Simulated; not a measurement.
# NiF2: two electronic states of one cell

An SCF can end in more than one state. Here NiF2, a database structure at a slightly changed volume, is run from each state found earlier: which lies lowest, and what else changes?

Computed, not measured: unnamed code, DFT, PBE, with U_eff = 4.29 eV on Ni d, plane waves, PAW.

## 1. Geometry

It takes space group P4_2/mnm (No. 136, tetragonal). The conventional cell has a = 4.618 Å, b = 4.618 Å, c = 3.063 Å, α = 90.00°, β = 90.00°, γ = 90.00°. Ni (site symmetry mmm) is surrounded by 6 F at 1.97 to 2.01 Å. F (site symmetry m2m) has 3 Ni at 1.97 to 2.01 Å as nearest neighbours.

Its coordinates follow in the input file.

The states: A, Ni1 up, Ni2 up (collinear spin); B, Ni1 up, Ni2 down (collinear spin). Each run reads its own saved solution as saved_state.

## 2. State A: the run

input.yaml

```yaml
crystal:
  lattice:
    - [4.61815105, 0.0, 0.0]
    - [0.0, 4.61815105, 0.0]
    - [0.0, 0.0, 3.06281006]
  atoms:
    - { symbol: Ni, position: [0.0, 0.0, 0.0], spin: 2.0 }
    - { symbol: Ni, position: [0.5, 0.5, 0.5], spin: 2.0 }
    - { symbol: F, position: [0.3012, 0.3012, 0.0] }
    - { symbol: F, position: [0.1988, 0.8012, 0.5] }
    - { symbol: F, position: [0.6988, 0.6988, 0.0] }
    - { symbol: F, position: [0.8012, 0.1988, 0.5] }
kpoints:
  mp_grid: { grid: [4, 4, 6], shift: [0.0, 0.0, 0.5] }
magnetization:
  spin_polarized: true
scf:
  occupations: { method: fermi_dirac }
  lower_state_search: "off"
  max_iter: 200
hamiltonian:
  pseudopotentials: { kind: paw }
  xc: pbe
  hubbard:
    projectors: all-electron-ortho-atomic
    sites: [{ species: Ni, l: d, u_eff: 4.29 }]
basis:
  ecutwfc: 420
  fft_grid_basis: typed
output:
  forces: true
  stress: true
  eigenvalues: true
  bader: true
  populations: true
  elf: true
  write_potential: true
  volumetric_format: npy
  dos:
    e_range: [-12, 8]
    de: 0.05
    projected: { site_lists: { F: [F], Ni: [Ni] } }
checkpoint:
  read: saved_state
```

What it wrote:

```text
Warning: checkpoint.read: basis.xc_grid differs: saved 1, current 2 (points along each axis for each point of the dense box; where the key is left out runs that use forces, runs that use the stress, dielectric runs by a finite field, finite-displacement phonons, runs of phonons.displacement_patterns under a GGA or a meta-GGA, phonons by method: dfpt, dielectric runs by the response, runs on support functions, runs on PAW files under a meta-GGA or a hybrid on one, runs at kind: all_electron or under a hybrid on a GGA, runs under a text's formulas of a gradient, and runs on PAW files that evaluate rPW86 or Becke's exchange or LYP's correlation can take a finer level, which can go by the root key accuracy; a number is taken as typed: the saved number, typed, holds this deck to the state's level, where the deck is accepted there); the SCF iterates at this deck's level from the saved density; a trajectory continued from that state goes on on another energy surface; basis.xc_grid: 1, typed and accepted, keeps it on the saved one
Warning: RAYON_NUM_THREADS=1 ignored (pool sized by the plan → 1); use --threads N
Ni: projections on atomic orbitals take those of the free atom [Ne] 3s2 3p6 3d8 4s2, of charge +0.00 (hamiltonian.pseudopotentials.projection_atoms); the dataset's partial waves leave at most 1.6e-6 of an orbital's norm unspanned inside its sphere
F: projections on atomic orbitals take those of the free atom [He] 2s2 2p5, of charge +0.00 (hamiltonian.pseudopotentials.projection_atoms); the dataset's partial waves leave at most 1.6e-8 of an orbital's norm unspanned inside its sphere
Engine: dft, x86_64-unknown-linux-gnu
Pseudopotentials: kind: paw
Pseudopotential: Ni, paw, valence charge 18, recommended cutoff 420 eV (normal), Ni.paw
Pseudopotential: F, paw, valence charge 7, recommended cutoff 420 eV (normal), F.paw
Functional definition: PBE
  parameter kappa = 0.804
  parameter beta = 0.06672455060314922
  exchange = pbe_x(kappa = kappa, mu = beta*pi^2/3)
  correlation = pbe_c(beta = beta)
Crystal: 6 atoms, lattice volume = 65.322 Å³
Basis set: ecut = 420 eV, 1259 PW (Γ), exchange–correlation on 64×64×48 points (8 copies of the dense FFT grid, shifted against one another)
Bands: 41, of which v1, the nominal top of the filled ones, is band 32 counted from 1 (31 counted from 0)
Symmetry: 16 space group operations
Space group: P42/mnm (ITA 136), of the structure as read, at distance tolerance 4.0e-5 Å
Magnetic group: BNS 136.495 (UNI 1155), of the structure as read, at distance tolerance 4.0e-5 Å
k-points: 18 of 96
Non-local potential: Ni, projectors of the file, l = 0: 3, l = 1: 2, l = 2: 3, l = 3: 1
Non-local potential: F, projectors of the file, l = 0: 2, l = 1: 2, l = 2: 1
PAW form: soft (Blöchl's): semilocal exchange-correlation on the pseudo side does not see the compensation charge
PAW one-centre angular grid: Ni, 590 points (default); XC on 64 Gauss nodes
PAW one-centre angular grid: F, 110 points (default); XC on 64 Gauss nodes
Initial density: read from a saved state, or passed on in memory by an earlier SCF of this step, an earlier step, the calling program or the single point that the run made first
Starting moments: Σ|m| = 4 μB on 2 of 6 sites; this step starts from the density that it was given
Initial wavefunctions: pseudopotential atomic-orbital guess
Functional: x = pbe(κ = 0.804, μ = 0.2195149727645171), c = pbe(β = 0.06672455060314922)
iter 1 solved again at ethr=1.13e-4 eV; its pass at ethr=3.10e-3 eV (dr2=7.22e-2 eV) is discarded
SCF iter   1: F=—  HF=-14909.249175 eV  |F-HF|=—  |Δ(HF+E_count)|=         —  Δρ=4.35e-2 (↑7.96e-3 ↓4.35e-2)  dr2=7.20e-2  dr2_m=2.97e-1  M=4.000 μB ∫|m|=4.100 μB  β_m=1.00  ethr=1.13e-4  ⟨swp⟩=1.1  Hψ=6700  notcnv=0
preconditioner: auto → Resta (q_TF=auto, 2.719 Å⁻¹)  ε∞=4.7  [insulator: Δε(μ)=3.716 eV  Ē_g=16.538 eV  σ=0.100 eV  W_gap=1.00  n_scr=18 (ndim 8)  ℏωp=31.8 eV  f_vac=0.149  D(μ)=0.00/eV (n_scr^D=0)  ε∞_Penn≈4.7]
spin=Collinear: Resta preconditioning applied to the charge; magnetization (m = ρ↑ − ρ↓) channel mixes plain (no charge-response kernel on spin).
SCF iter   2: F=—  HF=-14910.330379 eV  |F-HF|=—  |Δ(HF+E_count)|=    1.08e0  Δρ=1.62e-2 (↑1.62e-2 ↓1.51e-2)  dr2=3.61e-2  dr2_m=1.25e-3  M=4.000 μB ∫|m|=4.039 μB  β_m=1.00  ethr=1.12e-4  ⟨swp⟩=2.5  Hψ=2891  notcnv=0
SCF iter   3: F=—  HF=-14910.775871 eV  |F-HF|=—  |Δ(HF+E_count)|=   4.45e-1  Δρ=7.83e-4 (↑7.83e-4 ↓7.06e-4)  dr2=3.07e-4  dr2_m=1.17e-5  M=4.000 μB ∫|m|=4.037 μB  β_m=0.30  ethr=5.64e-5  ⟨swp⟩=2.3  Hψ=2656  notcnv=0
SCF iter   4: F=—  HF=-14910.777648 eV  |F-HF|=—  |Δ(HF+E_count)|=   1.78e-3  Δρ=4.15e-4 (↑4.15e-4 ↓3.35e-4)  dr2=9.14e-5  dr2_m=5.73e-6  M=4.000 μB ∫|m|=4.037 μB  β_m=0.30  ethr=4.79e-7  ⟨swp⟩=2.4  Hψ=2484  notcnv=0
SCF iter   5: F=—  HF=-14910.777972 eV  |F-HF|=—  |Δ(HF+E_count)|=   3.24e-4  Δρ=1.81e-4 (↑1.81e-4 ↓1.40e-4)  dr2=1.82e-5  dr2_m=2.69e-6  M=4.000 μB ∫|m|=4.037 μB  β_m=0.30  ethr=1.43e-7  ⟨swp⟩=2.1  Hψ=2232  notcnv=0
Mixer restart at iter 5: flushing history
spin-set hold released at iteration 5 (site moments contracting): the magnetisation degrees of freedom join the quasi-Newton model from the next iteration; the mixer history was flushed
SCF iter   6: F=—  HF=-14910.778012 eV  |F-HF|=—  |Δ(HF+E_count)|=   4.00e-5  Δρ=1.32e-4 (↑1.32e-4 ↓1.02e-4)  dr2=1.04e-5  dr2_m=1.53e-6  M=4.000 μB ∫|m|=4.036 μB  β_m=0.65  ethr=2.85e-8  ⟨swp⟩=1.1  Hψ=1475  notcnv=0
SCF iter   7: F=—  HF=-14910.778064 eV  |F-HF|=—  |Δ(HF+E_count)|=   5.21e-5  Δρ=3.00e-5 (↑2.45e-5 ↓3.00e-5)  dr2=1.56e-6  dr2_m=3.31e-8  M=4.000 μB ∫|m|=4.036 μB  β_m=0.64  ethr=1.62e-8  ⟨swp⟩=2.0  Hψ=2314  notcnv=0
SCF iter   8: F=—  HF=-14910.778065 eV  |F-HF|=—  |Δ(HF+E_count)|=   1.18e-6  Δρ=1.31e-5 (↑1.31e-5 ↓1.20e-5)  dr2=3.97e-7  dr2_m=5.80e-9  M=4.000 μB ∫|m|=4.036 μB  β_m=0.77  ethr=2.44e-9  ⟨swp⟩=2.1  Hψ=2194  notcnv=0
iter 9 met the thresholds in force, and the SCF goes on: an eigenvalue changes by 0.85 meV, over its tolerance of 0.50 meV (output.eigenvalues, Limitations)
SCF iter   9: F=-14910.778065 eV  HF=-14910.778065 eV  |F-HF|=3.28e-8  |Δ(HF+E_count)|=   3.62e-7  Δρ=8.24e-6 (↑7.32e-6 ↓8.24e-6)  dr2=7.76e-8  dr2_m=1.10e-9  M=4.000 μB ∫|m|=4.036 μB  β_m=0.68  ethr=1.56e-10  ⟨swp⟩=6.1  Hψ=8796  notcnv=0
SCF iter  10: F=-14910.778065 eV  HF=-14910.778065 eV  |F-HF|=1.76e-9  |Δ(HF+E_count)|=   1.24e-8  Δρ=2.46e-6 (↑1.18e-6 ↓2.46e-6)  dr2=4.38e-9  dr2_m=7.72e-10  M=4.000 μB ∫|m|=4.036 μB  ethr=1.21e-10  ⟨swp⟩=5.1  Hψ=8729  notcnv=0
SCF 1 converged in 10 iterations: F = -14910.778065 eV  dr2 = 4.38e-9
SCF converged after 10 iterations
an eigenvalue changed by more than its tolerance at an iteration that met the thresholds in force, so the SCF went on 1 time: the last check found none over its tolerance
Magnetization: 4.0000 μB (34.0000 up, 30.0000 down)
Absolute magnetization: 4.0327 μB (∫|ρ↑−ρ↓|, with the PAW one-centre terms)
Spin contamination: 0.0024 ħ² per cell (⟨S²⟩ above its minimum at these occupations)
Per-site moments (μB) at R_I (Å): [(1.7274769023508738, 0.8114505368544555), (1.7274769023508736, 0.8114505368544555), (0.09251572311775635, 0.8114505368544555), (0.09251572311775628, 0.8114505368544555), (0.09251572311775637, 0.8114505368544555), (0.09251572311775658, 0.8114505368544555)]
Free energy (F): -14910.778065 eV
Harris-Foulkes:  -14910.778065 eV  (|F-HF|=1.76e-9)
Internal energy: -14910.778065 eV  (E = F + TS)
E sigma→0 (E₀):  -14910.778065 eV
Fermi energy:    7.900900 eV
--- Per-component energies (eV) ---
  E_band       = -1066.985780
  E_kinetic    = 1373.573145
  E_local      = -11201.077401  (includes V_loc(G=0)·N_el)
  E_nonlocal   = 1582.435141
  E_hartree    = 4575.124745
  E_xc         = -481.334548
  E_vxc        = -617.799617  (∫ρ·V_xc dr)
  E_hubbard    = 0.904049  (on-site DFT+U / exact-exchange correction)
  E_vhub       = -33.403711  (the Hubbard potential's part of the band-sum identity)
  E_paw        = -4067.558362  (= ΣΔE_a)
  E_vpaw       = -1320.974583  (= ΣTr[D̂ρ^β])
  E_aug_tail   = 0.009351  (compensation charges beyond the density's cutoff)
  E_ewald      = -6692.854186
  E_smearing   = -0.000000  (= −TS)
  E_closure    = 0.000000  (closes the sum)
  Σ components = -14910.778065   (vs F -14910.778065, Δ=0.00e0)
--- Forces (eV/Å), atoms counted from 1 ---
  atom   1  Ni     0.00000000    -0.00000000     0.00000000
  atom   2  Ni     0.00000000     0.00000000     0.00000000
  atom   3  F      0.10041810     0.10041810     0.00000000
  atom   4  F     -0.10041810     0.10041810     0.00000000
  atom   5  F     -0.10041810    -0.10041810     0.00000000
  atom   6  F      0.10041810    -0.10041810     0.00000000
  max |Σ_I F_I| component: 2.78e-17 eV/Å
--- Stress (GPa, compression-positive) ---
        9.427154       0.000000       0.000000
        0.000000       9.427154       0.000000
        0.000000       0.000000       9.684912
  P = ⅓ Tr σ = 9.5131 GPa (95.131 kbar)
--- Band table (eV; the first three rows and the last of 36) ---
  k-point 0 ↑: bands = ["-97.1783", "-97.1783", "-57.6317", "-57.6310", "-57.5224", "-57.5224", "-57.5023", "-57.5023", "-16.4043", "-15.6425", "-15.5850", "-15.5850", "-0.6759", "-0.5518", "0.3255", "0.3255", "0.8423", "2.0946", "2.2521", "2.2521", "2.6953", "2.7751", "2.9920", "2.9920", "3.2089", "3.5647", "3.6922", "4.1653", "4.1653", "4.4643", "4.8495", "5.5177", "5.5177", "6.1418", "10.8879", "16.6124", "16.6124", "17.4236", "19.9077", "20.5498", "21.2984"]
  k-point 1 ↑: bands = ["-97.1781", "-97.1780", "-57.6361", "-57.6356", "-57.5221", "-57.5221", "-57.5018", "-57.5018", "-16.2171", "-15.6512", "-15.5982", "-15.5982", "-0.3545", "-0.2778", "0.4042", "0.4042", "1.2017", "1.2359", "1.9989", "2.3485", "2.3485", "2.6139", "2.6139", "2.8282", "3.1377", "3.5660", "4.2035", "4.2598", "4.5052", "4.5052", "4.7066", "4.9789", "4.9789", "5.6162", "12.4279", "17.5614", "17.9671", "17.9671", "20.0536", "20.1608", "20.4507"]
  k-point 2 ↑: bands = ["-97.1779", "-97.1778", "-57.6404", "-57.6402", "-57.5218", "-57.5218", "-57.5012", "-57.5012", "-15.9475", "-15.7375", "-15.6104", "-15.6104", "-0.1307", "0.0004", "0.7564", "0.7564", "0.8630", "1.2336", "1.5461", "1.5461", "1.9219", "2.6771", "2.9197", "2.9197", "3.1246", "3.5289", "4.2468", "4.4678", "4.4836", "4.5867", "4.5867", "4.7241", "4.7241", "4.8551", "14.5980", "16.6961", "19.1284", "19.5175", "19.6354", "19.6354", "20.7814"]
  k-point 17 ↓: bands = ["-94.8787", "-94.8787", "-55.3540", "-55.3540", "-55.2992", "-55.2992", "-55.2806", "-55.2806", "-15.5766", "-15.5766", "-15.3839", "-15.3839", "0.4625", "0.4625", "1.0156", "1.0156", "2.4685", "2.4685", "2.7526", "2.7526", "3.3053", "3.3053", "3.8665", "3.8665", "4.5982", "4.5982", "4.9694", "4.9694", "5.0156", "5.0156", "10.2075", "10.2075", "10.4558", "10.4558", "16.3768", "16.3768", "17.8627", "17.8627", "19.5869", "19.5869", "19.7960"]
Occupation matrices written to <dir>
--- Löwdin populations: 6 sites ---
  site symbol       q [e]    m [muB]
     0     Ni     16.6322     1.7613
     1     Ni     16.6322     1.7613
     2      F      7.6354     0.1173
     3      F      7.6354     0.1173
     4      F      7.6354     0.1173
     5      F      7.6354     0.1173
  spilling = 0.003033 (of n_electrons = 64.000000)
--- Bader charges: 6 sites ---
  site symbol  charge [e]  shift [e]    m [muB]
     0     Ni      1.4560     0.0066     1.7942
     1     Ni      1.4560     0.0066     1.7942
     2      F     -0.7280     0.0033     0.1029
     3      F     -0.7280     0.0033     0.1029
     4      F     -0.7280     0.0033     0.1029
     5      F     -0.7280     0.0033     0.1029
  estimated error of the sums over rays = 2.1e-4 e
```

Wall time 49 s (1 thread of an x86-64 CPU, shared host); peak memory 0.48 GiB.

## 3. State A: levels and charges

Counts of states in windows (eV from the Fermi level; tetrahedra), total and projected:

```csv
from,to,total,up,down,F p,Ni s,Ni d
-8.0,-7.0,4.73,3.30,1.43,2.83,0.20,1.66
-7.0,-6.0,4.96,2.83,2.14,3.37,0.10,1.43
-6.0,-5.0,7.91,3.29,4.61,5.52,0.06,2.24
-5.0,-4.0,7.38,4.24,3.15,3.79,0.04,3.50
-4.0,-3.0,9.27,4.89,4.36,4.38,0.03,4.78
-3.0,-2.0,4.72,2.42,2.30,2.36,0.01,2.32
-2.0,-1.0,0.11,0.11,0.00,0.07,0.00,0.04
-1.0,0.0,0.00,0.00,0.00,0.00,0.00,0.00
0.0,1.0,0.00,0.00,0.00,0.00,0.00,0.00
1.0,2.0,0.04,0.00,0.04,0.00,0.00,0.04
2.0,3.0,3.88,0.00,3.88,0.40,0.03,3.38
3.0,4.0,0.15,0.05,0.10,0.02,0.06,0.06
4.0,5.0,0.26,0.15,0.12,0.02,0.19,0.00
5.0,6.0,0.47,0.26,0.21,0.05,0.34,0.01
6.0,7.0,0.85,0.47,0.38,0.11,0.60,0.01
```

Gathered by element (positive charge: electrons given up): Löwdin charges also hold the electrons that the projection spills.

```csv
element,atoms,Bader charge (e),Bader volume (Å³),Löwdin charge (e),"Bader moment, size (μB)"
Ni,2,+1.46,8.8,+1.37,1.79
F,4,-0.73,11.9,-0.63,0.10
```

Löwdin charges rest on a small set of atomic orbitals that misses 0.3 % of the electrons, so they need not add up to the cell's charge and can differ from Bader's even in sign.

Eigenvalues of the corrected shells' occupation matrices:

```csv
atom,shell,spin,eigenvalues
Ni1,d,up,1.00 1.00 1.00 1.00 1.00
Ni1,d,down,0.11 0.11 1.00 1.00 1.00
Ni2,d,up,1.00 1.00 1.00 1.00 1.00
Ni2,d,down,0.11 0.11 1.00 1.00 1.00
```

The main site moments: Ni1 up, Ni2 up.

[end of part 1 of 2]
